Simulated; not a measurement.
**HfRu under changes of volume**

One of the cells (16.896 Å³/atom); the others are scaled copies at fixed shape and fractional positions:

```
Hf Ru
1.0
     3.23300    0.00000    0.00000
     0.00000    3.23300    0.00000
     0.00000    0.00000    3.23300
Hf Ru
1 1
Direct
  0.00000 0.00000 0.00000
  0.50000 0.50000 0.50000
```

```yaml
Program: an electronic-structure code
Functional: PBE
Potentials_or_basis: all-electron LAPW, scalar-relativistic
Cutoff: 286 eV (chosen from the basis error)
Basis_error_allowed: 0.0005 eV/atom
k_mesh: 8 × 8 × 8
Occupations: fermi-dirac, width 0.05 eV
Spin: no spin polarisation
```

```csv
volume (Å³/atom),energy over the lowest point (meV/atom),pressure (GPa)
15.882,63.74,17.3
16.220,32.64,12.0
16.558,?,?
16.896,1.66,2.8
17.234,0.00,-1.2
17.572,6.33,-4.8
17.910,19.82,-8.0
```

Question: What does the run at 16.558 Å³/atom give?

Answer: Energy over the lowest point 12.23 meV/atom; pressure 7.2 GPa.

Worked out: A Birch-Murnaghan fit of order 3 (a polynomial in V^(-2/3)) to the other rows has its minimum at 17.13 Å³/atom with B0 = V·E''(V) = 198 GPa and B' = 4.0. It gives 12.27 meV/atom at 16.558 Å³/atom, against the run's 12.23, and -dE/dV = 7.2 GPa, against 7.2.

Energies are extrapolated to zero smearing.

The runs don't all hold the same shells in valence.

Cost: 7 timed runs behind this (PBE single point; inputs of 2 atoms) took 36 to 40 s of wall time each (median 36 s), on one thread of Arm Neoverse N1. Launch command: `dft run input.yaml --threads 1 --pin off --max-ram 3072MiB --backend cpu --events-out ev --progress --plain --runs-dir out`. The hosts were shared, and the program was a development build.
